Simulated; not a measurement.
**CuPd: equation of state with HSE06**

The system is CuPd.

```
Pd Cu
1.0
     1.35458    0.78207    4.21895
    -1.35458    0.78207    4.21895
     0.00000   -1.56413    4.21895
Pd Cu
1 1
Cartesian
  0.0000 0.0000 6.3284
  0.0000 0.0000 0.0000
```

The cell comes from a database or a generator and needn't be the stable form of this composition.

```json
{
 "Program": "unnamed code",
 "Task": "equation of state",
 "Functional": "HSE06",
 "Potentials or basis": "built-in PAW",
 "Cutoff": "420 eV",
 "Density cutoff": "1680 eV",
 "k mesh": "8 × 8 × 8",
 "Occupations": "fermi-dirac, width 0.05 eV",
 "Spin": "no spin polarisation"
}
```

- Equilibrium volume: 13.64 Å³/atom
- Bulk modulus at fixed shape and positions: 151 GPa
- Pressure derivative of the bulk modulus: 5.4

Energy against volume, from the lowest point:
```tsv
volume (Å³/atom)	energy (meV/atom)
12.604	44.21
12.872	23.26
13.140	9.47
13.408	1.96
13.676	0.00
13.945	2.95
14.213	10.19
```

All runs of the series together: 6.3 min on 2 threads of AMD EPYC 7R13 Processor (Zen 3), on a shared host.

Caveat: the cell was scaled at fixed shape and fractional positions, which overstates the stiffness of a crystal with free parameters, most of all of layers and chains; the PAW data sets were made with another functional, which shifts forces and pressure a little.
